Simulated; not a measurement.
# A run on BN that went wrong

Intended: BN, PBE, plane waves and PAW. The input:

```yaml
crystal:
  lattice:
    - [0.0, 3.49531583, 2.16609124]
    - [1.2516321, 0.0, 2.16609124]
    - [1.2516321, 3.49531583, 0.0]
  atoms:
    - { symbol: B, position: [4.865e-05, 4.865e-05, 0.99995135] }
    - { symbol: "N", position: [0.66665134, 0.66665134, 0.33334866] }
basis:
  ecutwfc: 420
kpoints:
  mp_grid: { grid: [12, 12, 12] }
hamiltonian:
  xc: pbe
scf:
  occupations: { method: gaussian, width: 0.02 }
  max_iter: 3
output:
  forces: true
  stress: true
  eigenvalues: true
```

Command:

```bash
dft run input.yaml --threads 1 --pin off --max-ram 2560MiB --backend cpu --events-out ev --progress --plain --runs-dir out
```

The program printed (HF is the Harris–Foulkes energy, dr2 the density residual in eV):

```text
Pseudopotential: B, paw, valence charge 3, recommended cutoff 420 eV (normal)
Pseudopotential: N, paw, valence charge 5, recommended cutoff 420 eV (normal)
Crystal: 2 atoms, lattice volume = 18.953 Å³
Basis set: ecut = 420 eV, 365 PW (Γ), exchange–correlation on 60×36×50 points (8 copies of the dense FFT grid, shifted against one another)
Bands: 8, of which v1, the nominal top of the filled ones, is band 4 counted from 1 (3 counted from 0)
Symmetry: 4 space group operations
Space group: Fmm2 (ITA 42), of the structure as read, at distance tolerance 2.7e-5 Å
k-points: 280 of 1728 (time reversal used)
Initial density: superposition of atomic densities, corrected by the library's trained network
SCF iter   1: HF=-542.413258 eV  Δρ=1.90e-3  dr2=2.58e-4
SCF iter   2: HF=-542.413811 eV  Δρ=8.46e-4  dr2=3.40e-5
SCF iter   3: HF=-542.413961 eV  Δρ=4.43e-4  dr2=6.35e-6
Error: did not converge after 3 iterations: dr2 = 6.35e-6 (threshold 1.00e-7), under the density mixer `msr1`, which `scf.mixing.algorithm: auto` chose by the deck's other keys (type `scf.mixing.algorithm: msr1` to keep it); raise `scf.max_iter`, which need not help a stalled SCF …
```

**Question.** Which fault does the input hold?
A. No empty bands beside a smearing
B. A key that the program doesn't know
C. A charge on a gapped cell under fixed occupations
D. Two atoms' positions swapped
E. Too few SCF iterations allowed

**Answer.** E. The limit came before the density residual met its threshold. The cure is a higher or no limit.

The change to the input:

```diff
 scf:
-  max_iter: 3
```

With the mended input the run converges and gives a pressure of 3.23 GPa, a largest force of 0.010 eV/Å, a gap on the mesh of 3.85 eV.

The mended run took 7.4 s on 1 thread of Arm Neoverse V1, on a shared host, peak memory 0.34 GiB.

This form isn't the usual stable structure of the compound.